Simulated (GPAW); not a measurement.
Runs of GPAW 26.7.0 on SiC (Moissanite). It takes space group P6_3mc (No. 186, hexagonal). The conventional cell has a = 3.076 Å, b = 3.076 Å, c = 5.048 Å, α = 90.00°, β = 90.00°, γ = 120.00°. Around Si (site symmetry 3m) lie 4 C at 1.87 to 1.94 Å. Around C (site symmetry 3m) lie 4 Si at 1.87 to 1.94 Å. 

```tsv
task	level	potentials or basis	cell	optimizer	fmax	max steps	band path	band points	gap on the mesh (eV)	pressure (GPa)	relaxed volume (Å³/atom)	largest force (eV/Å)
relaxation of cell and atoms	TASK	GPAW PAW data sets (gpaw-data 1.2.1), pw	relaxed	BFGS	0.02 eV/Å	40	-	-	(a)	0.0	10.73	-
band structure	AM05	PAW data sets generated in the run's folder for this functional, pw	as given	-	-	-	GMKGALHA,LM,KH	80	-	1.0	-	0.75
relaxation of cell and atoms	RPBE+D3	the program's PAW data sets (release 1.2.1) made for this functional, pw	relaxed	BFGS	0.01 eV/Å	40	-	-	2.63	-0.1	(b)	-
band structure	M06-L	GPAW PAW data sets (gpaw-data 1.2.1), pw	as given	-	-	-	GMKGALHA,LM,KH	80	-	-3.1	-	0.80
relaxation of cell and atoms	revTPSS	GPAW PAW data sets (gpaw-data 1.2.1), pw	relaxed to 10 GPa	LBFGS	0.02 eV/Å	60	-	-	2.39	9.9	-	0.02
relaxation of cell and atoms	PBEsol+D3	PAW data sets generated in the run's folder for this functional, pw	relaxed	BFGS	0.01 eV/Å	60	-	-	2.43	0.0	10.32	0.01
```

Alike in all rows: no spin polarisation; k mesh 7 × 7 × 4; cutoff (eV) 800; smearing fermi-dirac 0.05 eV.

Problem. Fill in the values left out.

Solution. (a) 3.45; (b) 10.52.

Caveats: the real-space grid changes only in steps as the cell moves (some runs); an odd mesh through Γ misses points on the zone boundary, where band edges often lie (some runs); the PAW data sets were made with another functional, which shifts forces and pressure a little (some runs).

Runs at the PBE level aren't shown here.

Wall-clock times with 4 atoms in the input: AM05 band structure, 66 s; RPBE+D3 cell relaxation, 91 s; PBEsol+D3 cell relaxation, 1.7 min; M06-L band structure, 5.8 min; revTPSS cell relaxation, 6.6 min; TASK cell relaxation, 8.9 min. They ran on one thread of Arm Neoverse V1 or Arm Neoverse V2. This isn't a like-for-like benchmark. The hosts were shared, so the times are rough.
